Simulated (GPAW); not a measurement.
Crystal: TaS2.

```
Ta S
1.0
     3.35000    0.00000    0.00000
    -1.67500    2.90119    0.00000
     0.00000    0.00000    5.86000
Ta S
1 2
Direct
  0.00000 0.00000 0.00000
  0.66667 0.33333 0.75000
  0.33333 0.66667 0.25000
```

```yaml
Program: GPAW 26.7.0
Task: relaxation of cell and atoms
Functional: PBEsol
Potentials_or_basis: PAW data sets generated in the run's folder for this functional
Cutoff: 600 eV
Basis: pw
k_mesh: 7 × 7 × 4
Occupations: fermi-dirac, width 0.05 eV
Spin: no spin polarisation
```

At the start: pressure 4.6 GPa; volume 18.98 Å³/atom.

Task: Where does the relaxation end?

Result: Over 13 steps the energy falls by 24.4 meV/atom and the volume is 18.62 Å³/atom (-1.9 %); space group P-3m1 (No. 164, to 0.05 Å).

Step by step:
| step | energy change (eV) | largest force (eV/Å) | pressure (GPa) | volume (Å³) |
| --- | --- | --- | --- | --- |
| 1 | 0.0000 | 1.0068 | 4.64 | 56.95 |
| 2 | -0.0360 | 0.6273 | 2.12 | 57.40 |
| 3 | -0.0590 | 0.0929 | -1.21 | 57.94 |
| 4 | -0.0612 | 0.0463 | -1.37 | 57.86 |
| 5 | -0.0701 | 0.0889 | -1.24 | 57.12 |
| 6 | -0.0719 | 0.0467 | -0.59 | 56.74 |
| 7 | -0.0722 | 0.0147 | -0.09 | 56.57 |
| 8 | -0.0722 | 0.0214 | -0.05 | 56.56 |
| 9 | -0.0724 | 0.0516 | 0.15 | 56.41 |
| 10 | -0.0726 | 0.0648 | 0.27 | 56.21 |
| 11 | -0.0729 | 0.0500 | 0.26 | 55.94 |
| 12 | -0.0731 | 0.0191 | 0.11 | 55.85 |
| 13 | -0.0731 | 0.0013 | 0.01 | 55.87 |

Final structure:
```yaml
crystal:
  lattice:
    - [3.31700, 0.00000, 0.00000]
    - [-1.65850, 2.87261, 0.00000]
    - [0.00000, 0.00000, 5.86342]
  atoms:
    - { symbol: Ta, position: [0.00000, 0.00000, 0.00000] }
    - { symbol: S, position: [0.66667, 0.33333, 0.73655] }
    - { symbol: S, position: [0.33333, 0.66667, 0.26345] }
```

Caveat: the real-space grid changes only in steps as the cell moves; this functional lacks dispersion, which binds the layers, so the pressure and a relaxed spacing across them are unreliable.

The PBEsol cell relaxation behind this (3 atoms in its input) took 8.3 min on one thread of Arm Neoverse N1. The host was shared with other jobs.
